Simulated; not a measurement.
**Spin spirals in MnSe (P63/mmc)**

```
Mn Se
1.0
     3.85937    0.00000    0.00000
    -1.92968    3.34231    0.00000
     0.00000    0.00000    5.97241
Mn Se
2 2
Direct
  0.00000 0.00000 0.00000
  0.00000 0.00000 0.50000
  0.66667 0.33333 0.25000
  0.33333 0.66667 0.75000
```

The geometry is a structure from the Materials Project, held fixed and not relaxed.

The runs share PBE, 12×12×5 k mesh, Fermi–Dirac smearing of 0.05 eV. PAW means the program on its default frozen-core files; LAPW is all-electron LAPW. Site moments are integrated in spheres about the atoms, whose radii differ between the methods. Start moments of the first PAW run (μB): Mn1 4, Mn2 4.

Flat spirals without spin–orbit coupling: moments start in the xy plane and turn about z by q·R from cell to cell, and their directions inside a cell are free. q runs from Γ to K = (0.333, 0.333, 0.000) in reciprocal cell vectors. Energies count from each method's run at q = 0. Each q is a vector of the k mesh, and the mesh is shifted by q/2 where needed, so that both spin components are sampled on the same points as at q = 0. In the program a GGA is taken by the program's default for non-collinear spins.

| fraction of Γ–K | q (1/Å) | ΔF PAW (meV/cell) | ΔF LAPW (meV/cell) | largest moment, PAW (μB) |
| --- | --- | --- | --- | --- |
| 0.000 | 0.000 | 0.0 | 0.0 | 3.97 |
| 0.250 | 0.271 | ? | – | 3.97 |
| 0.500 | 0.543 | ? | – | 4.01 |
| 0.750 | 0.814 | -163.3 | -163.2 | 4.03 |
| 1.000 | 1.085 | -183.7 | -183.7 | 4.03 |

Problem. Fill in "ΔF PAW (meV/cell)" for the row "0.500".

Solution. -98.2.

Problem. Give the missing entry: row "0.250", column "ΔF PAW (meV/cell)".

Solution. -29.4.

The lowest point lies at 1.000 of the way, 183.7 meV/cell under q = 0, so a modulated state wins along this line.

Problem. A further pair of PAW runs: spiral at 0.5 of the way from Γ to K, mesh halved and not shifted, against the same at q = 0. What is the energy difference?

Solution. -104.7 meV/cell, with a largest moment of 4.01 μB. The halved mesh isn't converged.

The runs typed with the search for lower states off end where their start leads. These are results for the start and cell typed. The real compound can order otherwise, in a larger cell, or not at all, since semilocal functionals at zero temperature often overstate magnetism.

Time and hardware: 10 timed runs behind this (inputs of 4 atoms) took 6.6 s to 4 min of wall time each (median 46 s), on 2 threads of AMD EPYC 9R45 (Zen 5). Launch command: `dft run input.yaml --threads 2 --pin off --max-ram 6144MiB --backend cpu --events-out ev --progress --plain --runs-dir out`. The hosts were shared, and the program was a development build.
